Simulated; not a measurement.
Crystal: TiSe2.

```
CELL_PARAMETERS angstrom
3.53600 0.00000 0.00000
-1.76800 3.06227 0.00000
0.00000 0.00000 6.00400
ATOMIC_POSITIONS crystal
Se 0.66667 0.33333 0.74480
Se 0.33333 0.66667 0.25520
Ti 0.00000 0.00000 0.00000
```

| Quantity | Value |
| --- | --- |
| Program | unnamed code |
| Task | relaxation of cell and atoms |
| Functional | RPBE |
| Potentials or basis | built-in PAW |
| Cutoff | 420 eV (not typed: the program's choice for these potentials) |
| k mesh | 9 × 9 × 5 |
| Occupations | fermi-dirac, width 0.05 eV |
| Spin | no spin polarisation |

At the start: volume 21.67 Å³/atom.

**Question.** How do energy, volume and symmetry change on relaxing?

**Answer.** It ends after 17 steps and the volume is 30.71 Å³/atom (+41.7 %); space group P-3m1 (No. 164, to 0.05 Å).

The path:
```tsv
step	energy change (eV)	largest force (eV/Å)	volume (Å³)
1	0.0000	0.1502	65.01
2	-0.0794	0.0784	71.49
3	-0.1159	0.0449	74.03
4	-0.1342	0.0577	76.82
5	-0.1366	0.0242	78.41
6	-0.1368	0.0024	78.23
7	-0.1492	0.0030	78.23
8	-0.1584	0.0006	80.57
9	-0.1662	0.0319	83.78
10	-0.1687	0.0039	86.51
11	-0.1687	0.0071	87.14
12	-0.1710	0.0067	87.14
13	-0.1718	0.0023	88.39
14	-0.1722	0.0439	91.25
15	-0.1723	0.0129	92.01
16	-0.1724	0.0011	92.12
17	-0.1727	0.0012	92.12
```

Final structure:
```cif
data_structure
_symmetry_space_group_name_H-M 'P 1'
_symmetry_Int_Tables_number 1
_cell_length_a 3.5862
_cell_length_b 3.5862
_cell_length_c 8.2713
_cell_angle_alpha 90.000
_cell_angle_beta 90.000
_cell_angle_gamma 120.000
_cell_volume 92.12
loop_
_atom_site_label
_atom_site_type_symbol
_atom_site_fract_x
_atom_site_fract_y
_atom_site_fract_z
_atom_site_occupancy
Se1 Se 0.66667 0.33333 0.81274 1
Se2 Se 0.33333 0.66667 0.18726 1
Ti1 Ti 0.00000 0.00000 0.00000 1
```

Caveat: the volume moved by over 15 %; the plane-wave basis is chosen anew once the cell has moved, so the energies of steps on either side of that aren't comparable; this functional lacks dispersion, which binds the layers, so the pressure and a relaxed spacing across them are unreliable, and here the layers came unbound; the volume moved by +42 % from the deposited cell, more than functionals usually miss; the PAW data sets come from PBE, with cores solved anew for the run's functional, which leaves a small shift of forces and pressure.

Time and hardware: the RPBE cell relaxation behind this (3 atoms in its input) took 53 s (wall time) on 2 threads of Arm Neoverse V1, with a peak memory of 0.44 GiB. Launch command: `dft run input.yaml --threads 2 --pin off --max-ram 5120MiB --backend cpu --events-out ev --progress --plain --runs-dir out`. The host was shared, and the program was a development build.
